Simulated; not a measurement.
## SrCuO₂, single run

input.yaml:

```yaml
crystal:
  lattice:
    - [1.78865567, 8.19119006, 0.0]
    - [1.78865567, -8.19119006, 0.0]
    - [0.0, 0.0, -3.93454076]
  atoms:
    - { symbol: Sr, position: [0.3314, 0.6686, 0.75] }
    - { symbol: Sr, position: [0.6686, 0.3314, 0.25] }
    - { symbol: Cu, position: [0.061, 0.939, 0.75], spin: 0.7 }
    - { symbol: Cu, position: [0.939, 0.061, 0.25], spin: 0.7 }
    - { symbol: O, position: [0.945, 0.055, 0.75] }
    - { symbol: O, position: [0.055, 0.945, 0.25] }
    - { symbol: O, position: [0.178, 0.822, 0.75] }
    - { symbol: O, position: [0.822, 0.178, 0.25] }
kpoints:
  mp_grid: { grid: [5, 5, 5], shift: [0.5, 0.5, 0.5] }
magnetization:
  spin_polarized: true
scf:
  occupations: { method: gaussian, width: 0.0372 }
  mixing: { preconditioner: kerker_dos }
hamiltonian:
  pseudopotentials: { kind: paw }
  xc: r2scan
  hubbard:
    projectors: all-electron-ortho-atomic
    sites: [{ species: Cu, l: d, u_eff: 5.99 }]
basis:
  ecutwfc: 500
output:
  forces: true
  stress: true
  eigenvalues: true
```

Launch command:

```bash
dft run input.yaml --threads 1 --pin off --max-ram 2560MiB --backend cpu --events-out ev --progress --plain --runs-dir out
```

Origin of the cell: a database entry, scaled a little.

Output (shortened):

```
SCF iter   1: F=—  HF=-22651.234613 eV  Δρ=5.22e-2  dr2=1.30e1  dr2_τ=8.15e-2  dr2_m=1.05e0  M=0.400 μB ∫|m|=0.512 μB  defer=3
SCF iter   2: F=—  HF=-22649.761404 eV  Δρ=3.18e-2  dr2=3.56e0  dr2_τ=3.09e-2  dr2_m=5.34e-1  M=0.400 μB ∫|m|=0.486 μB  defer=270  κ⁻¹=1.0e0(r=1)
SCF iter   3: F=—  HF=-22649.243144 eV  Δρ=2.46e-2  dr2=4.14e-1  dr2_τ=9.67e-3  dr2_m=3.07e-1  M=0.400 μB ∫|m|=0.466 μB  defer=271  κ⁻¹=2.1e-1(r=2)
SCF iter   4: F=—  HF=-22649.302940 eV  Δρ=1.62e-2  dr2=1.65e-1  dr2_τ=2.99e-3  dr2_m=1.43e-1  M=0.400 μB ∫|m|=0.470 μB  defer=268  κ⁻¹=4.7e-2(r=3)
SCF iter   5: F=—  HF=-22649.356629 eV  Δρ=9.68e-3  dr2=2.77e-2  dr2_τ=1.20e-3  dr2_m=7.71e-2  M=0.400 μB ∫|m|=0.465 μB  defer=268  κ⁻¹=2.0e-3(r=4)
SCF iter   6: F=—  HF=-22649.390003 eV  Δρ=6.49e-3  dr2=2.37e-3  dr2_τ=3.58e-4  dr2_m=3.91e-2  M=0.400 μB ∫|m|=0.463 μB  defer=263
SCF iter   7: F=—  HF=-22649.391375 eV  Δρ=9.92e-4  dr2=1.50e-3  dr2_τ=3.77e-5  dr2_m=5.31e-5  M=0.400 μB ∫|m|=0.472 μB  defer=263  κ⁻¹=1.0e0(r=1)
SCF iter   8: F=—  HF=-22649.405534 eV  Δρ=6.68e-4  dr2=6.50e-4  dr2_τ=1.36e-5  dr2_m=2.95e-5  M=0.400 μB ∫|m|=0.471 μB  defer=263  κ⁻¹=2.6e-2(r=2)
SCF iter   9: F=—  HF=-22649.418039 eV  Δρ=3.25e-4  dr2=1.94e-4  dr2_τ=3.78e-6  dr2_m=1.37e-5  M=0.400 μB ∫|m|=0.462 μB  defer=263  κ⁻¹=3.1e-3(r=3)
SCF iter  10: F=—  HF=-22649.418186 eV  Δρ=1.40e-4  dr2=2.64e-5  dr2_τ=8.72e-7  dr2_m=2.17e-6  M=0.400 μB ∫|m|=0.460 μB  defer=263  κ⁻¹=1.5e-3(r=4)
SCF iter  11: F=—  HF=-22649.418204 eV  Δρ=1.07e-4  dr2=1.50e-5  dr2_τ=1.53e-7  dr2_m=9.63e-7  M=0.400 μB ∫|m|=0.459 μB  defer=263  κ⁻¹=2.7e-4(r=5)
SCF iter  12: F=—  HF=-22649.418222 eV  Δρ=3.37e-5  dr2=9.26e-7  dr2_τ=2.88e-8  dr2_m=2.94e-7  M=0.400 μB ∫|m|=0.459 μB  defer=263  κ⁻¹=9.1e-5(r=6)
SCF iter  13: F=—  HF=-22649.418235 eV  Δρ=1.46e-5  dr2=2.72e-7  dr2_τ=9.28e-9  dr2_m=1.28e-7  M=0.400 μB ∫|m|=0.459 μB  defer=263  κ⁻¹=1.9e-5(r=7)
SCF iter  14: F=—  HF=-22649.418242 eV  Δρ=1.17e-5  dr2=1.10e-7  dr2_τ=4.80e-9  dr2_m=5.45e-8  M=0.400 μB ∫|m|=0.460 μB  κ⁻¹=7.2e-6(r=8)
SCF iter  15: F=—  HF=-22649.418245 eV  Δρ=7.69e-6  dr2=5.43e-8  dr2_τ=7.51e-10  dr2_m=1.12e-8  M=0.400 μB ∫|m|=0.460 μB  κ⁻¹=1.1e-5(r=8)
SCF iter  16: F=—  HF=-22649.418246 eV  Δρ=2.22e-6  dr2=6.57e-9  dr2_τ=1.82e-10  dr2_m=1.42e-9  M=0.400 μB ∫|m|=0.460 μB  κ⁻¹=4.6e-6(r=8)
SCF iter  17: F=-22649.418246 eV  HF=-22649.418246 eV  Δρ=1.08e-6  dr2=1.97e-9  dr2_τ=2.55e-11  dr2_m=1.74e-10  M=0.400 μB ∫|m|=0.460 μB
an SCF along what the orbitals of the run's state read of its open shells (or to have them read: on a GPU, or by another smearing), with 4 of the crystal's symmetry operations given up, reach […]
this state was not tested for a lower state beside it, because the mixer in use, unlike msr1, does not test its closes by its own steps (another_mixer; see scf.mixing.algorithm and scf.lower_state_search)
SCF converged after 17 iterations
Magnetization: 0.4000 μB (41.2000 up, 40.8000 down)
Absolute magnetization: 0.4540 μB (∫|ρ↑−ρ↓|, with the PAW one-centre terms)
Spin contamination: 0.0131 ħ² per cell (⟨S²⟩ above its minimum at these occupations)
Per-site moments (μB) at R_I (Å): [(0.000651, 1.036636), (0.000651, 1.036636), (0.162749, 0.783897), (0.162749, 0.783897), (0.032751, 0.783897), (0.032751, 0.783897), (0.006510, 0.790655), (0.006510, 0.790655)]
Free energy (F): -22649.418246 eV
Harris-Foulkes:  -22649.418246 eV  (|F-HF|=1.52e-8)
Internal energy: -22649.418246 eV  (E = F + TS)
E sigma→0 (E₀):  -22649.418246 eV
Fermi energy:    9.126394 eV
--- Per-component energies (eV) ---
  E_band       = -1217.470081
  E_kinetic    = 1793.217802
  E_local      = -15098.531749  (includes V_loc(G=0)·N_el)
  E_nonlocal   = 1392.245000
  E_hartree    = 6464.843024
  E_xc         = -788.980405
  E_vxc        = -1027.811637  (∫ρ·V_xc dr)
  E_hubbard    = 2.341723  (on-site DFT+U / exact-exchange correction)
  E_vhub       = -52.250191  (the Hubbard potential's part of the band-sum identity)
  E_paw        = -9429.885317  (= ΣΔE_a)
  E_vpaw       = -1217.675177  (= ΣTr[D̂ρ^β])
  E_aug_tail   = 0.004394  (compensation charges beyond the density's cutoff)
  E_vtau       = 63.641964  (kinetic-family band-sum trace: ∫τ·v_τ [+ j·A + Jᵃ·Aᵃ] dr)
  E_ewald      = -6983.650665
  E_core_change = -1.022053  (= ΣΔE_core)
  E_smearing   = -0.000000  (= −TS)
  Σ components = -22649.418246   (vs F -22649.418246, Δ=0.00e0)
--- Forces (eV/Å), atoms counted from 1 ---
  atom   1  Sr     0.000000     0.248325     0.000000
  atom   2  Sr     0.000000    -0.248325     0.000000
  atom   3  Cu     0.000000     0.132809     0.000000
  atom   4  Cu     0.000000    -0.132809     0.000000
  atom   5  O      0.000000    -0.141509     0.000000
  atom   6  O      0.000000     0.141509     0.000000
  atom   7  O      0.000000     0.282136     0.000000
  atom   8  O      0.000000    -0.282136     0.000000
  max |Σ_I F_I| component: 0.00e0 eV/Å
--- Stress (GPa, compression-positive) ---
       -0.754888       0.000000       0.000000
        0.000000      -0.815383       0.000000
        0.000000       0.000000      -0.185644
  P = ⅓ Tr σ = -0.5853 GPa (-5.853 kbar)
Occupation matrices written to <dir>
```

Caveats: one start, so the magnetic state may not be the lowest; the k mesh is coarse if the cell is a metal.

It ran for 6.7 min on 1 thread of Arm Neoverse V1, on a shared host, peak memory 1.4 GiB, from the program's own first density.
